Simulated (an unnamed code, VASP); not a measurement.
# Cross-check of SnO2 (SnO2(110), stoichiometric) between VASP and the unnamed code, part 2 of 2

Wanted: the spread between two codes on one cell, functional and k mesh. The cell is taken from a series of runs on this material, whose earlier steps may have relaxed, scaled, displaced or heated it; both programs get it as it stands.

VASP 6.6.1 and the unnamed code.

So far: The structure; VASP: single point, PBEsol.

## 3. The unnamed code: single point, PBEsol

Level of this step: the unnamed code beside VASP: Kohn-Sham DFT, plane waves, PBEsol (unnamed code).

The unnamed code runs on its default PAW (the set named soft_2) files.

The same cell, functional, mesh and smearing now go to the unnamed code, which takes its cutoff from its data sets.

The input, input.yaml:

```yaml
crystal:
  lattice:
    - [3.1865, 0.0, 0.0]
    - [0.0, 6.7005438585, 0.0]
    - [0.0, 0.0, 28.6358856084]
  atoms:
    - { symbol: O, position: [0.0, 0.0, 0.2741980256] }
    - { symbol: O, position: [0.5, 0.3141613427, 0.314290909] }
    - { symbol: Sn, position: [0.5, 0.0, 0.3162922951] }
    - { symbol: O, position: [0.5, 0.6858386573, 0.314290909] }
    - { symbol: Sn, position: [0.0, 0.5, 0.324021229] }
    - { symbol: O, position: [0.0, 0.0, 0.3681339616] }
    - { symbol: O, position: [0.0, 0.5, 0.3944948963] }
    - { symbol: O, position: [0.5, 0.8071, 0.441502212] }
    - { symbol: Sn, position: [0.5, 0.5, 0.441502212] }
    - { symbol: O, position: [0.5, 0.1929, 0.441502212] }
    - { symbol: Sn, position: [0.0, 0.0, 0.441502212] }
    - { symbol: O, position: [0.0, 0.5, 0.4866391052] }
    - { symbol: O, position: [0.0, 0.0, 0.5133608948] }
    - { symbol: Sn, position: [0.5, 0.0, 0.5581911561] }
    - { symbol: O, position: [0.5, 0.6956312974, 0.560023773] }
    - { symbol: O, position: [0.5, 0.3043687026, 0.560023773] }
    - { symbol: Sn, position: [0.0, 0.5, 0.5624403775] }
    - { symbol: O, position: [0.0, 0.0, 0.6057026968] }
    - { symbol: O, position: [0.0, 0.5, 0.6349655893] }
    - { symbol: O, position: [0.5, 0.8141471504, 0.6865779634] }
    - { symbol: Sn, position: [0.5, 0.5, 0.6869901455] }
    - { symbol: O, position: [0.5, 0.1858528496, 0.6865779634] }
    - { symbol: Sn, position: [0.0, 0.0, 0.6759836492] }
    - { symbol: O, position: [0.0, 0.5, 0.7289291964] }
hamiltonian:
  xc: pbesol
kpoints:
  mp_grid: { grid: [10, 4, 1] }
scf:
  occupations: { method: fermi_dirac, width: 0.01 }
  convergence: { dr2_threshold: 1.0e-09 }
output:
  eigenvalues: true
  write_potential: true
  write_density: true
  volumetric_format: npy
efield:
  axis: 3
  dipole_correction: true
checkpoint:
  write: pbesol.run
  compress: false
  write_wavefunctions: false
```

Command:

```console
$ dft run input.yaml --threads 4 --pin off --max-ram 8192MiB --backend cpu --events-out ev --progress --plain --runs-dir out
```

Numbers of over 12 decimals in the logs are rounded to 6 here.

The program printed:

```text
Engine: dft, aarch64-unknown-linux-gnu
Pseudopotentials: kind: paw
Pseudopotential: O, paw, valence charge 6, recommended cutoff 420 eV (normal), O.paw
Pseudopotential: Sn, paw, valence charge 14, recommended cutoff 420 eV (normal), Sn.paw
Functional definition: PBEsol
  exchange = pbesol_x
  correlation = pbesol_c
Crystal: 24 atoms, lattice volume = 611.413 Å³
Basis set: ecut = 420 eV, 11999 PW (Γ)
Bands: 128, of which v1, the nominal top of the filled ones, is band 104 counted from 1 (103 counted from 0)
Symmetry: 4 space group operations
Space group: Pmm2 (ITA 25), of the structure as read, at distance tolerance 8.5e-5 Å
k-points: 18 of 40
Non-local potential: O, projectors of the file, l = 0: 2, l = 1: 2, l = 2: 1
Non-local potential: Sn, projectors of the file, l = 0: 2, l = 1: 2, l = 2: 2, l = 3: 2
PAW form: soft (Blöchl's): semilocal exchange-correlation on the pseudo side does not see the compensation charge
PAW frozen core: O, regenerated for the run's functional, and the local potential with it (the file was generated under x = pbe(κ = 0.804, μ = 0.219515), c = pbe(β = 0.066725))
PAW frozen core: Sn, regenerated for the run's functional, and the local potential with it (the file was generated under x = pbe(κ = 0.804, μ = 0.219515), c = pbe(β = 0.066725))
PAW one-centre angular grid: O, 110 points (default); XC on 64 Gauss nodes
PAW one-centre angular grid: Sn, 590 points (default); XC on 64 Gauss nodes
Initial density: superposition of atomic densities (neutral atoms: chi_scale 0, normalization atom), corrected by the library's trained network
Initial wavefunctions: pseudopotential atomic-orbital guess
Functional: x = pbesol(κ = 0.804, μ = 0.123457), c = pbesol(β = 0.046)
SCF iter   1: F=—  HF=-56569.132726 eV  |F-HF|=—  |Δ(HF+E_count)|=         —  Δρ=1.10e-2  dr2=6.87e-1  ethr=1.77e-3  p=-0.008 e·Å  D=-2.39e-3 V/Å  ΔV_dip=0.07 eV  dr2_dipole=9.46e-3  V_vac-E_F(+/−)=6.76/6.69 eV  ⟨swp⟩=7.7  Hψ=10415  notcnv=0  defer=89
efield: sawtooth ramp at fractional position 0.9516 (placed from the atoms, in the widest stretch of the axis that holds none; the zero of the levels goes with the place), width 0.1000; the density the first Hamiltonian is built on has a dipole p = -0.008 e·Å; the dipole correction subtracts the counter field D = -2.39e-3 V/Å, which shifts the + side's vacuum level by +0.07 eV against the − side's; the planar-averaged density in the ramp window peaks in size at 7.3e-6 e/Å³
preconditioner: auto → Resta (q_TF=auto, 2.280 Å⁻¹)  ε∞=2.3  [insulator: Δε(μ)=0.729 eV  Ē_g=18.683 eV  σ=0.010 eV  W_gap=1.00  n_scr=122 (ndim 8)  ℏωp=21.7 eV  f_vac=0.500  D(μ)=0.00/eV (n_scr^D=0)  ε∞_Penn≈2.3  vacuum switching on, ρ_ref=2.5e-2 e/Å³]
SCF iter   2: F=—  HF=-56568.972178 eV  |F-HF|=—  |Δ(HF+E_count)|=   1.61e-1  Δρ=3.47e-3  dr2=4.52e-2  ethr=3.30e-4  p=0.049 e·Å  D=1.46e-2 V/Å  ΔV_dip=-0.42 eV  dr2_dipole=3.38e-4  V_vac-E_F(+/−)=6.73/7.14 eV  ⟨swp⟩=2.6  Hψ=3835  notcnv=0  defer=315
SCF iter   3: F=—  HF=-56568.960833 eV  |F-HF|=—  |Δ(HF+E_count)|=   1.13e-2  Δρ=1.00e-3  dr2=4.69e-3  ethr=2.17e-5  p=0.040 e·Å  D=1.18e-2 V/Å  ΔV_dip=-0.34 eV  dr2_dipole=5.46e-5  V_vac-E_F(+/−)=6.78/7.11 eV  ⟨swp⟩=3.3  Hψ=4216  notcnv=0  defer=315
SCF iter   4: F=—  HF=-56568.961503 eV  |F-HF|=—  |Δ(HF+E_count)|=   6.70e-4  Δρ=7.51e-4  dr2=3.65e-3  ethr=2.26e-6  p=0.046 e·Å  D=1.35e-2 V/Å  ΔV_dip=-0.39 eV  dr2_dipole=7.64e-5  V_vac-E_F(+/−)=6.75/7.13 eV  ⟨swp⟩=3.0  Hψ=4316  notcnv=0  defer=317
SCF iter   5: F=—  HF=-56568.961119 eV  |F-HF|=—  |Δ(HF+E_count)|=   3.84e-4  Δρ=1.92e-4  dr2=1.57e-4  ethr=1.75e-6  p=0.043 e·Å  D=1.27e-2 V/Å  ΔV_dip=-0.36 eV  dr2_dipole=1.39e-6  V_vac-E_F(+/−)=6.78/7.14 eV  ⟨swp⟩=3.0  Hψ=3364  notcnv=0  defer=314
SCF iter   6: F=—  HF=-56568.961181 eV  |F-HF|=—  |Δ(HF+E_count)|=   6.22e-5  Δρ=1.11e-4  dr2=6.82e-5  ethr=7.56e-8  p=0.044 e·Å  D=1.29e-2 V/Å  ΔV_dip=-0.37 eV  dr2_dipole=7.53e-7  V_vac-E_F(+/−)=6.77/7.14 eV  ⟨swp⟩=3.0  Hψ=3938  notcnv=0  defer=314
SCF iter   7: F=—  HF=-56568.961175 eV  |F-HF|=—  |Δ(HF+E_count)|=   5.57e-6  Δρ=2.53e-5  dr2=3.72e-6  ethr=3.28e-8  p=0.043 e·Å  D=1.28e-2 V/Å  ΔV_dip=-0.37 eV  dr2_dipole=8.61e-9  V_vac-E_F(+/−)=6.77/7.14 eV  ⟨swp⟩=2.0  Hψ=2941  notcnv=0  defer=314
SCF iter   8: F=—  HF=-56568.961403 eV  |F-HF|=—  |Δ(HF+E_count)|=   2.27e-4  Δρ=1.21e-5  dr2=6.18e-7  ethr=1.79e-9  p=0.043 e·Å  D=1.28e-2 V/Å  ΔV_dip=-0.37 eV  dr2_dipole=3.30e-9  V_vac-E_F(+/−)=6.77/7.14 eV  ⟨swp⟩=2.7  Hψ=3763  notcnv=0  defer=314
SCF iter   9: F=—  HF=-56568.961403 eV  |F-HF|=—  |Δ(HF+E_count)|=   8.05e-7  Δρ=9.41e-6  dr2=4.73e-7  ethr=2.97e-10  p=0.043 e·Å  D=1.28e-2 V/Å  ΔV_dip=-0.37 eV  dr2_dipole=8.43e-9  V_vac-E_F(+/−)=6.77/7.14 eV  ⟨swp⟩=2.1  Hψ=3864  notcnv=0  defer=314
[...]
SCF iter  12: F=-56568.961403 eV  HF=-56568.961403 eV  |F-HF|=4.37e-10  |Δ(HF+E_count)|=  6.91e-10  Δρ=3.39e-7  dr2=4.22e-10  ethr=1.00e-12  p=0.043 e·Å  D=1.28e-2 V/Å  ΔV_dip=-0.37 eV  dr2_dipole=3.79e-12  V_vac-E_F(+/−)=6.77/7.14 eV  ⟨swp⟩=17.9  Hψ=12411  notcnv=0
SCF 1 converged in 12 iterations: F = -56568.961403 eV  dr2 = 4.22e-10
  greatest PAW one-centre occupation: 0.997 electrons in one spin orbital (limit 2), on the Sn atom at site 10 (counted from 0), in its partial waves of l = 2
WARN: The output density's exchange-correlation potential varies sharply where the density is thin. Do not read a vacuum level from v_tot or v_xc, or from such a field of the output density. On a cell that repeats whose density bears no net charge and no dipole along the vacuum's axis use v_es (v_loc + v_h of the components); under efield.dipole_correction with no amplitude use v_es + v_field, which holds any externa [...]
SCF converged after 12 iterations
Free energy (F): -56568.961403 eV
Harris-Foulkes:  -56568.961403 eV  (|F-HF|=4.37e-10)
Internal energy: -56568.961403 eV  (E = F + TS)
E sigma→0 (E₀):  -56568.961403 eV
Fermi energy:    1.216234 eV
Dipole field:    D = 0.012814 V/Å  (p = 0.043298 e·Å, saw-weighted, corrected)
Work function:   Φ+ = 6.7730 eV   Φ− = 7.1399 eV
Levels:          The Fermi level and band energies are counted from a zero that moves with the ramp; work functions are not
--- Per-component energies (eV) ---
  E_band       = -2368.233420
  E_kinetic    = 4309.632634
  E_local      = -251102.192191  (includes V_loc(G=0)·N_el)
  E_nonlocal   = 554.377227
  E_hartree    = 124828.336919
  E_xc         = -4173.484161
  E_vxc        = -2244.304092  (∫ρ·V_xc dr)
  E_paw        = -35045.345967  (= ΣΔE_a)
  E_vpaw       = -3542.519457  (= ΣTr[D̂ρ^β])
  E_aug_tail   = 0.039120  (compensation charges beyond the density's cutoff)
  E_efield     = 0.000277  (sawtooth field / dipole correction)
  E_vefield    = 0.059641  (∫n·V_field dr)
  E_ewald      = 104056.831413
  E_core_change = 2.843325  (= ΣΔE_core)
  E_smearing   = -0.000000  (= −TS)
  E_closure    = -0.000000  (closes the sum)
  Σ components = -56568.961403   (vs F -56568.961403, Δ=0.00e0)
--- Band table (eV; the first three rows and the last of 18) ---
  k-point 0: bands = [... 100 lower, 0.1627, 0.4173, 0.4987, 0.9036, 1.4249, 2.0429, 2.8297, 3.9757, ... 20 higher]
  k-point 1: bands = [... 100 lower, 0.2925, 0.3270, 0.5048, 0.7859, 1.9149, 2.3923, 3.0472, 4.0750, ... 20 higher]
  k-point 2: bands = [... 100 lower, 0.1945, 0.3923, 0.5110, 0.6622, 2.4487, 2.8381, 3.4613, 3.7209, ... 20 higher]
  k-point 17: bands = [... 100 lower, 0.1033, 0.3802, 0.6054, 0.8484, 4.5117, 4.8748, 5.5386, 5.8840, ... 20 higher]
```

Wall time 81 s (4 threads of Arm Neoverse V1, shared host); peak memory 2.5 GiB.

In the SCF lines HF is the Harris–Foulkes energy and dr2 the Hartree energy of the density residual, in eV; the loop may stop once dr2 is under the threshold and the program's other checks hold. Hψ counts applications of the Hamiltonian.

## 4. Differences

Known differences besides the potentials themselves: the cutoff is 420 eV in the unnamed code and 520 eV in VASP; the unnamed code makes its cores anew for this functional, VASP keeps those of its PBE data sets. Total energies have different zeros and are not compared.

The two programs side by side:

| quantity | unnamed code | VASP | difference |
| --- | --- | --- | --- |
| gap on the k mesh (eV) | 0.431 | 0.411 | +0.021 |

A gap on the mesh is an upper bound, since the band edges may lie between its points. Where the cell holds vacuum, a pressure given here is an average over it and none of the material.

## 5. VASP: single point, PBE, spin-orbit coupling

A single point takes one fixed geometry, so differences don't come from the geometry; what else differs is listed under the comparison. This pair takes another cell of the material, with 12 atoms against 24 for the pair before.

The input, INCAR:

```
SYSTEM = SnO2
PREC = Accurate
ENCUT = 520
EDIFF = 1E-06
NELM = 200
ISMEAR = 0
SIGMA = 0.01
LREAL = .FALSE.
ALGO = Normal
GGA = PE
LNONCOLLINEAR = .TRUE.
MAGMOM = 0 0 0 0 0 0 0 0 0 0 0 0 0 0 0 0 0 0 0 0 0 0 0 0 0 0 0 0 0 0 0 0 0 0 0 0
NBANDS = 128
GGA_COMPAT = .FALSE.
LASPH = .TRUE.
LSORBIT = .TRUE.
LORBIT = 11
LWAVE = .FALSE.
LCHARG = .FALSE.
ISIF = 2
EFERMI = MIDGAP
KPAR = 4
```

The input, POSCAR:

```
SnO2
1.0
    3.1865000000      0.0000000000      0.0000000000
    0.0000000000      6.7005438585      0.0000000000
    0.0000000000      0.0000000000      6.7005438585
O Sn
8 4
Direct
    0.0000000000      0.3071000000      0.0000000002
    0.0000000000      0.6929000000      0.0000000002
    0.5000000000      0.0000000000      0.1929000002
    0.5000000000      0.5000000000      0.3071000002
    0.0000000000      0.8071000000      0.5000000002
    0.0000000000      0.1929000000      0.5000000002
    0.5000000000      0.5000000000      0.6929000002
    0.5000000000      0.0000000000      0.8071000002
    0.0000000000      0.0000000000      0.0000000002
    0.5000000000      0.5000000000      0.0000000002
    0.0000000000      0.5000000000      0.5000000002
    0.5000000000      0.0000000000      0.5000000002
```

The input, KPOINTS:

```
Automatic mesh
0
Gamma
10 4 4
0 0 0
```

PAW data sets: O and Sn_d (PBE family, release 64).

Command:

```console
$ mpirun -np 4 vasp_ncl
```

The program printed:

```text
[banner, memory and clock lines left out]
running    4 mpi-ranks, on    1 nodes
[...]
LDA part: xc-table for (Slater+PW92), standard interpolation
 POSCAR, INCAR and KPOINTS ok, starting setup
[...]
entering main loop
       N       E                     dE             d eps       ncg     rms          rms(c)
DAV:   1     0.193240567205E+04    0.19324E+04   -0.43151E+04 10296   0.260E+03
DAV:   2     0.411444301999E+03   -0.15210E+04   -0.14280E+04  9256   0.831E+02
DAV:   3    -0.357083412163E+02   -0.44715E+03   -0.42517E+03  9936   0.317E+02
DAV:   4    -0.848552381890E+02   -0.49147E+02   -0.48033E+02 10904   0.117E+02
[...]
DAV:  13    -0.744666921717E+02   -0.11916E-04   -0.10871E-04 12688   0.610E-02    0.175E-02
DAV:  14    -0.744666872203E+02    0.49514E-05   -0.16581E-05 11992   0.447E-02    0.227E-03
DAV:  15    -0.744666871871E+02    0.33195E-07   -0.29538E-06  8728   0.841E-03
   1 F= -.74466687E+02 E0= -.74466687E+02  d E =0.000000E+00  mag=    -0.0000     0.0000     0.0000
```

From OUTCAR (step 5):

```text
  Total       12.4497428      9.5176542      9.5176542      0.0000000     -0.0000000      0.0000000
  in kB      139.4238045    106.5875487    106.5875487      0.0000000     -0.0000000      0.0000000
  external PRESSURE =     117.5329673 kB  Pullay stress =       0.0000000 kB

 POSITION                                       TOTAL-FORCE (eV/Angst)
 -----------------------------------------------------------------------------------
      0.00000      2.05774      0.00000         0.000000     -0.293375      0.000000
      0.00000      4.64281      0.00000         0.000000      0.293375     -0.000000
      1.59325      0.00000      1.29253         0.000000      0.000000      0.293375
      1.59325      3.35027      2.05774         0.000000      0.000000     -0.293375
      0.00000      5.40801      3.35027         0.000000     -0.293375      0.000000
      0.00000      1.29253      3.35027        -0.000000      0.293375     -0.000000
      1.59325      3.35027      4.64281         0.000000      0.000000      0.293375
      1.59325      0.00000      5.40801         0.000000      0.000000     -0.293375
      0.00000      0.00000      0.00000        -0.000000      0.000000      0.000000
      1.59325      3.35027      0.00000        -0.000000      0.000000     -0.000000
      0.00000      3.35027      3.35027        -0.000000      0.000000      0.000000
      1.59325      0.00000      3.35027        -0.000000      0.000000     -0.000000
 -----------------------------------------------------------------------------------
    total drift:                                0.000000      0.000000     -0.000008

  FREE ENERGIE OF THE ION-ELECTRON SYSTEM (eV)
  ---------------------------------------------------
[...]
------------------------------------------
    1       -0.000   0.000   0.000   0.000
    2        0.000   0.000   0.000   0.000
    3       -0.000   0.000   0.000   0.000
    4        0.000   0.000   0.000   0.000
    5       -0.000  -0.000   0.000  -0.000
    6        0.000   0.000   0.000   0.000
    7       -0.000   0.000   0.000   0.000
    8        0.000   0.000   0.000   0.000
    9       -0.000  -0.000  -0.000  -0.000
   10        0.000   0.000   0.000   0.000
   11        0.000   0.000  -0.000   0.000
   12       -0.000  -0.000   0.000  -0.000
--------------------------------------------------
tot         -0.000   0.000  -0.000   0.000

 magnetization (y)
# of ion       s       p       d       tot
------------------------------------------
    1        0.000   0.000   0.000   0.000
    2        0.000  -0.000   0.000  -0.000
    3        0.000   0.000   0.000   0.000
    4        0.000   0.000   0.000   0.000
    5        0.000   0.000   0.000   0.000
    6        0.000  -0.000   0.000  -0.000
    7        0.000   0.000   0.000   0.000
    8        0.000   0.000   0.000   0.000
    9       -0.000   0.000  -0.000  -0.000
   10       -0.000   0.000   0.000  -0.000
   11        0.000   0.000   0.000   0.000
   12        0.000   0.000   0.000   0.000
--------------------------------------------------
tot          0.000  -0.000   0.000   0.000

 magnetization (z)
# of ion       s       p       d       tot
------------------------------------------
    1        0.000   0.000   0.000   0.000
    2        0.000   0.000   0.000   0.000
    3        0.000   0.000   0.000   0.000
    4       -0.000   0.000   0.000   0.000
    5        0.000   0.000   0.000   0.000
    6        0.000   0.000   0.000   0.000
    7        0.000   0.000   0.000   0.000
    8       -0.000   0.000   0.000   0.000
    9        0.000   0.000   0.000   0.000
   10       -0.000  -0.000  -0.000  -0.000
   11        0.000  -0.000  -0.000  -0.000
   12       -0.000   0.000   0.000  -0.000
--------------------------------------------------
tot         -0.000   0.000  -0.000   0.000

[... 3 further parts left out ...]
[key lines of the parts left out:]
E-fermi :   6.7785
```

The run ends at a pressure of 11.75 GPa, with forces up to 0.29 eV/Å.

## 6. The unnamed code: single point, PBE, spin-orbit coupling

The same cell, functional and mesh now go to the unnamed code, which takes its cutoff from its data sets.

The cell is taken from a series of runs on this material, whose earlier steps may have relaxed, scaled, displaced or heated it; both programs get it as it stands.

The input, input.yaml:

```yaml
crystal:
  lattice:
    - [3.1865, 0.0, 0.0]
    - [0.0, 6.7005438585, 0.0]
    - [0.0, 0.0, 6.7005438585]
  atoms:
    - { symbol: O, position: [0.0, 0.3071, 0.0] }
    - { symbol: Sn, position: [0.0, 0.0, 0.0] }
    - { symbol: O, position: [0.0, 0.6929, 0.0] }
    - { symbol: Sn, position: [0.5, 0.5, 0.0] }
    - { symbol: O, position: [0.5, 0.0, 0.1929000003] }
    - { symbol: O, position: [0.5, 0.5, 0.3071000001] }
    - { symbol: O, position: [0.0, 0.8071, 0.5000000004] }
    - { symbol: Sn, position: [0.0, 0.5, 0.5000000004] }
    - { symbol: O, position: [0.0, 0.1929, 0.5000000004] }
    - { symbol: Sn, position: [0.5, 0.0, 0.5000000004] }
    - { symbol: O, position: [0.5, 0.5, 0.6928999997] }
    - { symbol: O, position: [0.5, 0.0, 0.8070999996] }
hamiltonian:
  xc: pbe
  pseudopotentials: { kind: paw_fr }
kpoints:
  mp_grid: { grid: [10, 4, 4] }
scf:
  occupations: { method: fixed }
  convergence: { dr2_threshold: 1.0e-09 }
output:
  eigenvalues: true
magnetization:
  noncollinear: true
  spin_orbit: true
checkpoint:
  write: pbe_soc.b.run
  compress: false
  write_wavefunctions: false
```

Command:

```console
$ dft run input.yaml --threads 4 --pin off --max-ram 8192MiB --backend cpu --events-out ev --progress --plain --runs-dir out
```

The program printed:

```text
[...]
non-collinear run that drives no moment, with spin-orbit: no starting moment large enough to seed its density (crystal.atoms[].spin), no starting occupations that ask for one, no magnetisation constraint and no magnetic field, so the semilocal B_xc is pinned to zero
Crystal: 12 atoms, lattice volume = 143.065 Å³
Basis set: ecut = 420 eV, 2827 PW (Γ)
[...]
k-point 0: bands = [... 100 lower, 8.7627, 8.7627, 9.5236, 9.5236, 10.8116, 10.8116, 14.3796, 14.3796, ... 20 higher]
  k-point 1: bands = [... 100 lower, 8.7458, 8.7458, 9.3737, 9.3737, 11.5694, 11.5694, 13.9580, 13.9580, ... 20 higher]
  k-point 2: bands = [... 100 lower, 9.0445, 9.0445, 9.0445, 9.0445, 12.8782, 12.8782, 12.8782, 12.8782, ... 20 higher]
  k-point 35: bands = [... 100 lower, 8.8395, 8.8395, 8.8395, 8.8395, 16.0414, 16.0414, 16.0414, 16.0414, ... 20 higher]
[key lines of the parts left out:]
SCF converged after 9 iterations
Magnetization: |M| = 0.0000 μB,  M = (+0.0000, +0.0000, +0.0000) μB
Free energy (F): -28644.202456 eV
Fermi energy:    9.523580 eV
```

Wall time 41 s (4 threads of Arm Neoverse V1, shared host); peak memory 1.8 GiB.

## 7. Differences

What differs besides the data sets and the points named for the pairs above, as far as they apply: spin-orbit coupling enters by fully relativistic files in the unnamed code and inside the spheres in VASP; fixed occupations in the unnamed code, narrow Gaussian smearing in VASP. Total energies have different zeros and are not compared.

The two programs side by side:

| quantity | unnamed code | VASP | difference |
| --- | --- | --- | --- |
| gap on the k mesh (eV) | 1.288 | 1.275 | +0.013 |

A gap on the mesh is an upper bound, since the band edges may lie between its points.

## 8. Results

```yaml
difference_in_gap_on_the_k_mesh_single_point_pbesol: 0.021 eV
difference_in_gap_on_the_k_mesh_single_point_pbe_spin_orbit_coupling: 0.013 eV
```

In words: The difference in gap on the k mesh is 0.021 eV (single point, PBEsol), within the 0.08 eV picked in this series as the mark of a large difference. Such differences can come from data sets, numerical settings and the points named under the comparisons, not from the functional's error against experiment.

[Lines on the potential files, build, host, timing and source positions are cut from VASP's logs without a mark.]

[Logs are printed without paths, hosts, clocks, repeated set-up lines and the standing remarks that a program may print on its own settings, such as how far it seeks lower states.]

[Hosts, paths, dates, database ids (printed as entryN), source tags and the programs' standing remarks are cut or masked in the printed files.]

[VASP runs that did not converge can be left out without a line of their own.]
